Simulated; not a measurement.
**Ce2O2S-type Gd2SeO2**

**What was measured.** A cell as deposited of trigonal Gd2SeO2 (space group P-3m1), temperature not stated, from the Crystallography Open Database (1960), has a, c = 3.873, 6.854 Å and 17.81 Å³/atom.

The computed numbers are results of PBE+U (U_eff = 6 eV on Gd 4f), scalar-relativistic (collinear spin) in a plane-wave PAW code at 420 eV, Γ-centred 6×6×4 mesh, 0.05 eV Gaussian smearing. The datasets are the program's generated set soft_2.

```cif
data_structure
_symmetry_space_group_name_H-M 'P 1'
_symmetry_Int_Tables_number 1
_cell_length_a 3.9155
_cell_length_b 3.9155
_cell_length_c 6.9270
_cell_angle_alpha 90.000
_cell_angle_beta 90.000
_cell_angle_gamma 120.000
_cell_volume 91.97
loop_
_atom_site_label
_atom_site_type_symbol
_atom_site_fract_x
_atom_site_fract_y
_atom_site_fract_z
_atom_site_occupancy
Gd1 Gd 0.33333 0.66667 0.28964 1
Gd2 Gd 0.66667 0.33333 0.71036 1
O1 O 0.33333 0.66667 0.62570 1
O2 O 0.66667 0.33333 0.37430 1
Se1 Se 0.00000 0.00000 0.00000 1
```

The start was a prototype's sites filled with these elements; the Crystallography Open Database holds the compound in this structure.

Magnetic state: ferromagnetic, site spin moments Gd 6.87 μB.

The cell above was scaled in volume, and shape and atoms were relaxed at each volume within its symmetry. Energies are counted from the cell above.

| V (Å³/atom) | ΔE (meV/atom) | P from the stress (GPa) |
| --- | --- | --- |
| 17.382 | 20.22 | 6.73 |
| 17.658 | 10.45 | 4.69 |
| 18.026 | 2.59 | 2.23 |
| 18.394 | 0.00 | 0.01 |
| 18.762 | 2.27 | -1.96 |
| 19.130 | 8.85 | -3.73 |
| 19.681 | 25.80 | -6.03 |
| 20.233 | 49.98 | -7.96 |

Do the energies and the pressures agree? Compare −ΔE/ΔV between neighbouring points (1 meV/Å³ = 0.1602 GPa) with the mean of their pressures.

| interval (Å³/atom) | −ΔE/ΔV (GPa) | mean P (GPa) |
| --- | --- | --- |
| 17.38 to 17.66 | 5.7 | 5.7 |
| 17.66 to 18.03 | 3.4 | 3.5 |
| 18.03 to 18.39 | 1.1 | 1.1 |
| 18.39 to 18.76 | -1.0 | -1.0 |
| 18.76 to 19.13 | -2.9 | -2.8 |
| 19.13 to 19.68 | -4.9 | -4.9 |
| 19.68 to 20.23 | -7.0 | -7.0 |
They differ by 0.04 GPa at most.

What do the two routes give for V0, B0 and B0′?

A third-order Birch–Murnaghan fit of the energies: V0 = 18.40 Å³/atom, B0 = 104 GPa, B0′ = 4.6. A polynomial of P in ln V, with B = −dP/d ln V at P = 0: V0 = 18.40 Å³/atom, B0 = 104 GPa, B0′ = 4.6.

B0·V0 = 104.2 GPa × 18.40 Å³ = 11.96 eV/atom sets the scale: near the minimum ΔE ≈ ½ B0 V0 x², with x = V/V0 − 1, and a pressure of 1.0 GPa squeezes the volume by about 1 %. At the ends of the curve: x = −5.5 % predicts 18.2 meV/atom and the run gives 20.2; x = +10.0 % predicts 59.6 meV/atom and the run gives 50.0. Compression costs more and expansion less than the parabola says, since the crystal stiffens as it shrinks; B0′ measures that.

**Comparison.** The computed cell (3.915, 6.927 Å, 18.39 Å³/atom) differs from the database's by +3.3 % in volume, about +1.1 % in length. PBE tends to overestimate volumes, and a Hubbard U, which takes the open shell out of the bonding, usually adds to that.

No spin–orbit coupling, a notable omission for heavy elements. The run wasn't fully tested for a lower electronic state. Site moments are of spin, integrated over atomic spheres.

Run times: 8 of the runs behind this (inputs of 5 atoms) took 25 to 36 s of wall time each (median 29 s), on 4 threads of Arm Neoverse V1. Launch command: `dft run input.yaml --threads 4 --pin off --max-ram 8192MiB --backend cpu --events-out ev --progress --plain --runs-dir out`. The hosts were shared with other jobs. The program was a development build.
